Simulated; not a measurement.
**TiPbO3: energy and pressure over a range of volumes**

An exercise on one series of results from a longer session: the logs are not shown, and one member is left open.

Program: an electronic-structure code. Level of theory: DFT PBE, scalar-relativistic. These are calculated values, not measurements.

### The starting structure

The structure is tetragonal, space group P4mm (No. 99). Conventional cell: a = 3.899 Å, b = 3.899 Å, c = 4.150 Å, α = 90.00°, β = 90.00°, γ = 90.00°. Around Ti (site symmetry 4mm) lie 5 O at 1.76 to 1.98 Å. Around Pb (site symmetry 4mm) lie 8 O at 2.52 to 2.80 Å. O (site symmetry 4mm) has 1 Ti at 1.76 Å as nearest neighbours. O (site symmetry 2mm) is surrounded by 2 Ti at 1.98 Å and 2 Pb at 2.52 Å.

Structure file:

```cif
data_structure
_symmetry_space_group_name_H-M 'P4mm'
_symmetry_Int_Tables_number 99
_cell_length_a 3.8992
_cell_length_b 3.8992
_cell_length_c 4.1499
_cell_angle_alpha 90.000
_cell_angle_beta 90.000
_cell_angle_gamma 90.000
_cell_volume 63.09
loop_
_atom_site_label
_atom_site_type_symbol
_atom_site_symmetry_multiplicity
_atom_site_Wyckoff_symbol
_atom_site_fract_x
_atom_site_fract_y
_atom_site_fract_z
_atom_site_occupancy
Ti1 Ti 1 b 0.50000 0.50000 0.53820 1
Pb1 Pb 1 a 0.00000 0.00000 0.00000 1
O1 O 1 b 0.50000 0.50000 0.11300 1
O2 O 2 c 0.50000 0.00000 0.61500 1
```

The file gives the conventional cell by its symmetry; the runs use the cell typed in the input.

Atoms are numbered in the order of the input: Ti1, Pb2, O3, O4, O5.

The first run:

File input.yaml:

```yaml
crystal:
  lattice:
    - [3.8196021551, 0.0, 0.0]
    - [0.0, 3.8196021551, 0.0]
    - [0.0, 0.0, 4.0651843926]
  atoms:
    - { symbol: Ti, position: [0.5, 0.5, 0.5382] }
    - { symbol: Pb, position: [0.0, 0.0, 0.0] }
    - { symbol: O, position: [0.5, 0.5, 0.113] }
    - { symbol: O, position: [0.5, 0.0, 0.615] }
    - { symbol: O, position: [0.0, 0.5, 0.615] }
kpoints:
  mp_grid: { grid: [9, 9, 8] }
  band_path:
    path:
      - [0.0, 0.0, 0.0]
      - [0.0, 0.5, 0.0]
      - [0.5, 0.5, 0.0]
      - [0.0, 0.0, 0.0]
      - [0.0, 0.0, 0.5]
      - [0.0, 0.5, 0.5]
      - [0.5, 0.5, 0.5]
      - [0.0, 0.0, 0.5]
      - [0.0, 0.5, 0.0]
    npoints: 5
scf:
  occupations: { method: fermi_dirac, width: 0.03 }
hamiltonian:
  xc: pbe
  pseudopotentials: { kind: all_electron, lapw: { basis_error: 0.0005 } }
output:
  forces: true
  stress: true
  eigenvalues: true
```

On the command line:

```sh
> dft run input.yaml --threads 2 --pin off --max-ram 8192MiB --backend cpu --events-out ev --progress --plain --runs-dir out
```

Steps of the session up to this table: Volume × 0.94, LAPW; Volume × 0.94, PAW; Volume × 0.94, crystal datasets; Volume × 0.98, LAPW; Volume × 0.98, PAW; Volume × 0.98, crystal datasets; Volume × 1.01, LAPW; Volume × 1.01, PAW; Volume × 1.01, crystal datasets; Volume × 1.04, LAPW; Volume × 1.04, PAW; Volume × 1.04, crystal datasets.

One of the session's tables, all rows but one given; the rest of the session is left out.

```
          method  volume (Å³/atom)  pressure (GPa)  gap on the k mesh (eV)  largest force (eV/Å)
            LAPW            11.862               ?                       ?                     ?
            LAPW            12.366            9.09                    1.85                 0.595
            LAPW            12.745            3.46                    1.88                 0.121
            LAPW            13.124           -1.36                    1.90                 0.308
             PAW            11.862           18.17                    1.80                 1.325
             PAW            12.366            9.12                    1.85                 0.606
             PAW            12.745            3.47                    1.88                 0.129
             PAW            13.124           -1.36                    1.91                 0.302
crystal datasets            11.862           18.12                    1.79                 1.307
crystal datasets            12.366            9.09                    1.85                 0.595
crystal datasets            12.745            3.46                    1.88                 0.121
crystal datasets            13.124           -1.36                    1.90                 0.307
```

Estimate the missing values for LAPW, 11.862.

The run gave: pressure (GPa): 18.12; gap on the k mesh (eV): 1.79; largest force (eV/Å): 1.306.

Caveats from the session: Shape and positions are held, so a fully relaxed modulus can be lower. Warnings in the runs' records: gradients without spin orbit, crystal datasets made.

Cost: 12 timed runs behind this (inputs of 5 atoms) needed 8.6 s to 4.8 min of wall time each (median 51 s), on 2 threads of Arm Neoverse V1. The hosts were shared, and the program was a development build.
